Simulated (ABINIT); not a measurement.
Crystal: LaS.

```
La S
1.0
     0.00000    2.92700    2.92700
     2.92700    0.00000    2.92700
     2.92700    2.92700    0.00000
La S
1 1
Direct
  0.00000 0.00000 0.00000
  0.50000 0.50000 0.50000
```

Base run:

| Item | Value |
| --- | --- |
| Program | ABINIT 10.8.3 (patched build) |
| Functional | PBEsol |
| Potentials or basis | JTH PAW PBE v2.0 |
| Cutoff | 680 eV |
| k mesh | 6 × 6 × 6 |
| Occupations | fermi-dirac, width 0.05 eV |
| Spin | no spin polarisation |

Its results: band gap on the k mesh none (metal or under the smearing width); pressure -1.9 GPa.

After a change of settings the same cell gave: band gap on the k mesh none (metal or under the smearing width); pressure 2.1 GPa. Which change was it?
A. k mesh from 6 × 6 × 6 to 3 × 3 × 3
B. k mesh from 6 × 6 × 6 to 8 × 8 × 8
C. functional from PBEsol to BP86; k mesh from 6 × 6 × 6 to 8 × 8 × 8

C.

Caveats: the PAW data sets were made with another functional, which shifts forces and pressure a little; spin-orbit coupling is left out, which moves the levels of the heavy elements (some runs).

Runs at the PBE level aren't shown here.

Cost: 5 timed runs behind this (inputs of 2 atoms) took 9.9 s to 2.2 min of wall time each (median 1.7 min), on one thread of Arm Neoverse V2. Of these: PBEsol single point (2 runs), 9.9 to 20 s each; BP86 band structure, 1.7 min; PBEsol band structure, 2.2 min. This isn't a like-for-like benchmark. The hosts were shared, so the times are rough.
